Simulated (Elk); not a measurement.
# Au (Gold): a single-point run

Aim: a sound single-point run of Au (Gold).

The COD entry's cell or inner coordinates are ideal or old and differ from later refinements, so a difference from it is no clean test against experiment.

Method: DFT, LDA (Perdew-Wang), all-electron APW+lo, Dirac cores, scalar-relativistic bands, in Elk 11.2.3 with local patches.

### 1 The starting structure

Symmetry: Fm-3m, No. 225, cubic system. Conventional cell: a = 4.124 Å, b = 4.124 Å, c = 4.124 Å, α = 90.00°, β = 90.00°, γ = 90.00°. Around Au (site symmetry m-3m) lie 12 Au at 2.92 Å.

Coordinates:

```cif
data_structure
_symmetry_space_group_name_H-M 'P 1'
_symmetry_Int_Tables_number 1
_cell_length_a 2.9158
_cell_length_b 2.9158
_cell_length_c 2.9158
_cell_angle_alpha 60.000
_cell_angle_beta 60.000
_cell_angle_gamma 60.000
_cell_volume 17.53
loop_
_atom_site_label
_atom_site_type_symbol
_atom_site_fract_x
_atom_site_fract_y
_atom_site_fract_z
_atom_site_occupancy
Au1 Au 0.00000 0.00000 0.00000 1
```

### 2 Input and run

elk.in reads:

```
tasks
  0
  110
  115

xctype
  3

rgkmax
  6.5

gmaxvr
  16

lmaxapw
  8

lmaxo
  8

lmaxi
  4

nrmtscf
  1.5

nempty
  8

epspot
  1e-07

epsengy
  1e-05

maxscl
  50

swidth
  0.008

stype
  1

lradstp
  2

mixtype
  3

hmaxvr
  4

tforce
  .true.

sppath
  './'

avec
  0.00000000000 3.89619837039 3.89619837039
  3.89619837039 0.00000000000 3.89619837039
  3.89619837039 3.89619837039 0.00000000000

atoms
  1
  'Au.in'
  1
  0.000000000000 0.000000000000 0.000000000000   0.000 0.000 0.000

ngridk
  0 0 0
```

Au.in reads:

```
 'Au'                                       : spsymb
 'gold'                                     : spname
  -79.0000                                  : spzn
   359048.0562                              : spmass
  0.225018E-06    2.5100    44.0868    700    : rminsp, rmt, rmaxsp, nrmt
  22                                        : nstsp
   1   0   1   2.00000  T                   : nsp, lsp, ksp, occsp, spcore
   2   0   1   2.00000  T
   2   1   1   2.00000  T
   2   1   2   4.00000  T
   3   0   1   2.00000  T
   3   1   1   2.00000  T
   3   1   2   4.00000  T
   3   2   2   4.00000  T
   3   2   3   6.00000  T
   4   0   1   2.00000  T
   4   1   1   2.00000  T
   4   1   2   4.00000  T
   4   2   2   4.00000  T
   4   2   3   6.00000  T
   4   3   3   6.00000  F
   4   3   4   8.00000  F
   5   0   1   2.00000  T
   5   1   1   2.00000  F
   5   1   2   4.00000  F
   5   2   2   4.00000  F
   5   2   3   6.00000  F
   6   0   1   1.00000  F
   1                                        : apword
    0.1500   0  F                           : apwe0, apwdm, apwve
   0                                        : nlx
   7                                        : nlorb
   0   2                                    : lorbl, lorbord
    0.1500   0  F                           : lorbe0, lorbdm, lorbve
    0.1500   1  F
   1   2                                    : lorbl, lorbord
    0.1500   0  F                           : lorbe0, lorbdm, lorbve
    0.1500   1  F
   2   2                                    : lorbl, lorbord
    0.1500   0  F                           : lorbe0, lorbdm, lorbve
    0.1500   1  F
   3   2                                    : lorbl, lorbord
    0.1500   0  F                           : lorbe0, lorbdm, lorbve
    0.1500   1  F
   3   2                                    : lorbl, lorbord
    0.1500   0  F                           : lorbe0, lorbdm, lorbve
   -2.9275   0  T
   1   2                                    : lorbl, lorbord
    0.1500   0  F                           : lorbe0, lorbdm, lorbve
   -2.0422   0  T
   2   2                                    : lorbl, lorbord
    0.1500   0  F                           : lorbe0, lorbdm, lorbve
   -0.2406   0  T
```

Started as:

```
$ OMP_NUM_THREADS=1 elk
```

On the terminal:

```text
┌─────────────────────────────────┐
│ Elk code version 11.2.3 started │
└─────────────────────────────────┘

Error(readinput): invalid ngridk : 0 0 0
```

Run time: 0.01 s. Hardware: 1 thread, shared host; peak memory 0.03 GiB.

### 3 What went wrong

Nothing was computed: the input was turned down at the start. It says: «Error(readinput): invalid ngridk : 0 0 0  »

The mesh can't be built from what was typed.

The usual advice: give one mesh of three positive integers.

### 4 Second try

elk.in: that of step 2 with these lines changed.

```diff
@@ -36,3 +36,3 @@
 maxscl
-  50
+  60
 
@@ -71,2 +71,2 @@
 ngridk
-  0 0 0
+  11 11 11
```

Au.in is that of step 2.

Started as:

```
$ OMP_NUM_THREADS=1 elk
```

The last loop of INFO.OUT:

```text
┌──────────────────┐
│ Loop number : 18 │
└──────────────────┘

Energies :
 Fermi                       :     0.30290381379922
 sum of occupied eigenvalues :     -11709.438835077
 electron kinetic            :      21869.379796634
 core electron kinetic       :      20984.053702232
 Coulomb                     :     -40551.842344156
 Coulomb potential           :     -33107.653751771
 nuclear-nuclear             :     -1836.0284490338
 electron-nuclear            :     -44369.610361861
 Hartree                     :      5653.7964667396
 Madelung                    :     -23998.015468270
 xc potential                :     -471.16487993922
 exchange                    :     -346.62142826838
 correlation                 :     -8.2798464590571
 total energy                :     -19037.363822249

Density of states at Fermi energy :    3.921606562
 (states/Hartree/unit cell)

Estimated indirect band gap :   0.1088245905E-01
 from k-point 32 to k-point 12
Estimated direct band gap   :   0.7444738297E-01
 at k-point 35

Charges :
 core                        :    48.00000000
 valence                     :    31.00000000
 interstitial                :    1.606749887
 muffin-tins (core leakage)
  species : 1 (Au)
   atom 1                    :    77.39325011     (  0.4644141271E-03)
 total in muffin-tins        :    77.39325011
 total calculated charge     :    78.99996461
 total charge                :    79.00000000
 error                       :   0.3539074072E-04

┌──────────────────────────────┐
│ Self-consistent loop stopped │
└──────────────────────────────┘

Warning : core states of species 1 leak from the muffin-tin :   0.4644141271E-03

Wrote STATE.OUT

Warning : forces can be off the total's slope at a low rgkmax or by a GGA
```

It took 14 s on 1 thread, shared host; peak memory 0.06 GiB.

### 5 Outcome

| quantity | value |
| --- | --- |
| first try | refused |
| cause | ill-defined k-mesh |
| second try | converged, 18 SCF cycles |
| total energy | -518033.0554 eV |
| largest force | 0.000 eV/Å |
| gap | none |
| charge error | 0.0000 e |

What this shows: With the input mended the run converges in 18 SCF cycles.
